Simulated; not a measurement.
## SiAs$_{2}$: reading a single point

```
CELL_PARAMETERS angstrom
6.03087 0.00000 0.00000
0.00000 6.03087 0.00000
0.00000 0.00000 6.03087
ATOMIC_POSITIONS crystal
Si 0.00000 0.00000 0.00000
Si 0.50000 0.00000 0.50000
Si 0.50000 0.50000 0.00000
Si 0.00000 0.50000 0.50000
As 0.38420 0.38420 0.38420
As 0.11580 0.61580 0.88420
As 0.88420 0.11580 0.61580
As 0.61580 0.88420 0.11580
As 0.61580 0.61580 0.61580
As 0.88420 0.38420 0.11580
As 0.11580 0.88420 0.38420
As 0.38420 0.11580 0.88420
```

Method: PBE, no spin polarisation; PAW, plane waves to 420 eV, 6×6×6 Γ-centred mesh, fermi-dirac occupations (width 0.1 eV), atoms fixed.

Task: Is there a gap?

Result: It is a metal, with about 1.9 states/eV a cell as the mean within 0.25 eV of the Fermi level, mostly As p (75 %) and Si s (13 %).

Task: Is the cell too large or too small?

Result: The pressure is 3.2 GPa (compression positive), so with the atoms held at these fractions the cell would first expand.

Task: Which atom feels the largest force, and which way?

Result: The largest is on As5 (and as large on other atoms): 0.07 eV/Å, components (-0.04, -0.04, -0.04). It makes 180° with the line to a nearest neighbour, As9 at 2.42 Å, pointing away from it.

Task: Give the Bader charges.

Result: Bader charges in e: Si +0.90, As -0.45. In the mean Si gives up most and As takes most.

Task: Describe some of the short contacts.

Result: As–As at 2.42 Å: least valence density 0.58 e/Å³ and ELF 0.75 there. These are pseudo-fields; inside the PAW spheres they differ from the all-electron ones.

Origin: a database entry at a rescaled volume.

Timing: the run behind this (12 atoms in its input) took 2.8 min of wall time on one thread (processor not recorded). The program was a development build.
